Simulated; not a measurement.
Crystal: Ta2O5.

```
Ta O
1.0
     3.67700    0.00000    0.00000
     0.00000    3.89700    0.00000
     0.00000    0.00000    6.21700
Ta O
2 5
Cartesian
  0.0000 0.0000 0.0000
  1.8385 0.0000 3.1085
  0.0000 1.9485 0.0000
  1.8385 0.0000 0.0000
  1.8385 1.9485 3.1085
  0.0000 0.0000 4.2338
  0.0000 0.0000 1.9832
```

Program: an electronic-structure code. Alike in all runs: potentials or basis built-in PAW; no spin polarisation; cell as given; smearing fermi-dirac 0.05 eV.

Question: Order these runs on this cell by their pressure, lowest first.
A. level PBE; k mesh 10 × 9 × 6; cutoff (eV) 420
B. level r2SCAN; k mesh 7 × 7 × 5; cutoff (eV) 500; points for each segment of the path 10
C. level revPBE; k mesh 7 × 7 × 5; cutoff (eV) 420; points for each segment of the path 10

Answer: B (2.9 GPa), A (8.6 GPa), C (11.5 GPa).

Caveats: the PAW data sets come from PBE, with cores solved anew for the run's functional, which leaves a small shift of forces and pressure (some runs).

Timing: 3 timed runs behind this (inputs of 7 atoms) needed 5.3 to 12 s of wall time each, on 4 threads of Arm Neoverse V1 or Arm Neoverse V2. The hosts were shared, so the times are rough. The program was a development build.
